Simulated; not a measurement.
Crystal: Co.

```
Co
1.0
     2.47200    0.00000    0.00000
    -1.23600    2.14081    0.00000
     0.00000    0.00000    4.02114
Co
2
Direct
  0.66667 0.33333 0.75000
  0.33333 0.66667 0.25000
```

Program: an electronic-structure code. Alike in all runs: task band structure; potentials or basis all-electron LAPW, scalar-relativistic; spin collinear, ferromagnetic start; cell as given; k mesh 12 × 12 × 7; cutoff (eV) 315; smearing fermi-dirac 0.05 eV; basis error allowed 0.001 eV/atom.

Q: Order these runs on this cell by their pressure, lowest first.
A. level PBEsol
B. level LDA
C. level r2SCAN

A: B (-14.8 GPa), A (-5.8 GPa), C (0.3 GPa).

Runs at the PBE level aren't shown here.

Timing: 3 timed runs behind this (inputs of 2 atoms) took 19 to 34 s of wall time each, on 2 threads of Arm Neoverse V2. The hosts were shared, so the times are rough. The program was a development build.
